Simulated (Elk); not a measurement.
# CrSe$_{2}$: Fourier components of the all-electron density

```xyz
3
Lattice="2.9962 -1.7289 0.0000 2.9962 1.7289 0.0000 -0.9537 0.0000 11.7376" Properties=species:S:1:pos:R:3 pbc="T T T"
Cr    0.0000    0.0000    0.0000
Se    3.9939    0.0000    1.4912
Se    1.0447    0.0000   10.2464
```

Atom numbers follow the list: Cr1, Se2, Se3.

Structure from Materials Project entry mp-1061769 (possibly hypothetical), not relaxed further.

Runs of this kind can end on a higher state of the open shell or of the magnetic order, so this needn't be the ground state of the method.

The calculation used DFT, PBE, all-electron APW+lo, Dirac cores, scalar-relativistic bands (Elk 11.2.3 with local patches).

Sampling and basis: a Γ-centred 10×10×3 k mesh, Fermi–Dirac smearing of 0.0272 eV, R·Kmax = 8 on the mean sphere radius, lmax = 10, spin-polarised from start moments Cr1 up, ending with a cell moment of 2.16 μB; no run of a second program bears this one out, and levels, gaps and moments can depend on Elk's basis and start.

|F| is in electrons for the cell listed above (3 atoms), for atoms at rest (no thermal factor, no anomalous dispersion); h k l refer to that cell's reciprocal vectors, one member of each set of equal d and |F|. The magnetic column is the Fourier component of the spin density alone, without orbital moment.

```json
{"h k l": "0 0 1", "count": "2", "d (Å)": "11.7376", "sin θ/λ (1/Å)": "0.043", "F modulus (e)": "70.27", "magnetic F modulus (μB)": "2.252"}
{"h k l": "0 0 2", "count": "2", "d (Å)": "5.8688", "sin θ/λ (1/Å)": "0.085", "F modulus (e)": "20.66", "magnetic F modulus (μB)": "2.392"}
{"h k l": "0 0 3", "count": "2", "d (Å)": "3.9125", "sin θ/λ (1/Å)": "0.128", "F modulus (e)": "23.70", "magnetic F modulus (μB)": "2.339"}
{"h k l": "0 1 0", "count": "4", "d (Å)": "2.9925", "sin θ/λ (1/Å)": "0.167", "F modulus (e)": "2.88", "magnetic F modulus (μB)": "1.871"}
{"h k l": "1 1 0", "count": "2", "d (Å)": "2.9863", "sin θ/λ (1/Å)": "0.167", "F modulus (e)": "20.72", "magnetic F modulus (μB)": "1.916"}
{"h k l": "1 1 -1", "count": "2", "d (Å)": "2.9518", "sin θ/λ (1/Å)": "0.169", "F modulus (e)": "20.38", "magnetic F modulus (μB)": "1.788"}
{"h k l": "0 0 4", "count": "2", "d (Å)": "2.9344", "sin θ/λ (1/Å)": "0.170", "F modulus (e)": "37.51", "magnetic F modulus (μB)": "2.023"}
{"h k l": "1 0 -1", "count": "4", "d (Å)": "2.9283", "sin θ/λ (1/Å)": "0.171", "F modulus (e)": "33.69", "magnetic F modulus (μB)": "1.922"}
{"h k l": "0 1 1", "count": "4", "d (Å)": "2.8720", "sin θ/λ (1/Å)": "0.174", "F modulus (e)": "?", "magnetic F modulus (μB)": "?"}
{"h k l": "1 1 1", "count": "2", "d (Å)": "2.8397", "sin θ/λ (1/Å)": "0.176", "F modulus (e)": "37.35", "magnetic F modulus (μB)": "1.888"}
{"h k l": "1 1 -2", "count": "2", "d (Å)": "2.7532", "sin θ/λ (1/Å)": "0.182", "F modulus (e)": "59.34", "magnetic F modulus (μB)": "1.577"}
{"h k l": "1 0 -2", "count": "4", "d (Å)": "2.7108", "sin θ/λ (1/Å)": "0.184", "F modulus (e)": "32.03", "magnetic F modulus (μB)": "1.806"}
{"h k l": "1 0 2", "count": "4", "d (Å)": "2.6232", "sin θ/λ (1/Å)": "0.191", "F modulus (e)": "?", "magnetic F modulus (μB)": "?"}
{"h k l": "1 1 2", "count": "2", "d (Å)": "2.5785", "sin θ/λ (1/Å)": "0.194", "F modulus (e)": "19.82", "magnetic F modulus (μB)": "1.703"}
{"h k l": "1 1 -3", "count": "2", "d (Å)": "2.4724", "sin θ/λ (1/Å)": "0.202", "F modulus (e)": "71.59", "magnetic F modulus (μB)": "1.365"}
{"h k l": "1 0 -3", "count": "4", "d (Å)": "2.4249", "sin θ/λ (1/Å)": "0.206", "F modulus (e)": "0.62", "magnetic F modulus (μB)": "1.566"}
{"h k l": "0 0 5", "count": "2", "d (Å)": "2.3475", "sin θ/λ (1/Å)": "0.213", "F modulus (e)": "?", "magnetic F modulus (μB)": "?"}
{"h k l": "0 1 3", "count": "4", "d (Å)": "2.3317", "sin θ/λ (1/Å)": "0.214", "F modulus (e)": "65.45", "magnetic F modulus (μB)": "1.274"}
{"h k l": "1 1 3", "count": "2", "d (Å)": "2.2862", "sin θ/λ (1/Å)": "0.219", "F modulus (e)": "18.76", "magnetic F modulus (μB)": "1.436"}
{"h k l": "1 1 -4", "count": "2", "d (Å)": "2.1833", "sin θ/λ (1/Å)": "0.229", "F modulus (e)": "51.08", "magnetic F modulus (μB)": "1.185"}
```

Fill in the row 0 0 5.

|F| = 17.51 e, magnetic 1.585 μB.

Fill in the row 1 0 2.

|F| = 69.36 e, magnetic 1.472 μB.

Fill in the row 0 1 1.

|F| = 40.89 e, magnetic 1.692 μB.

What is F(000)?

The number of electrons in the cell, 92.

Run time: the Elk run behind this (3 atoms in its input) took 16 min of wall time on one thread (processor not recorded).
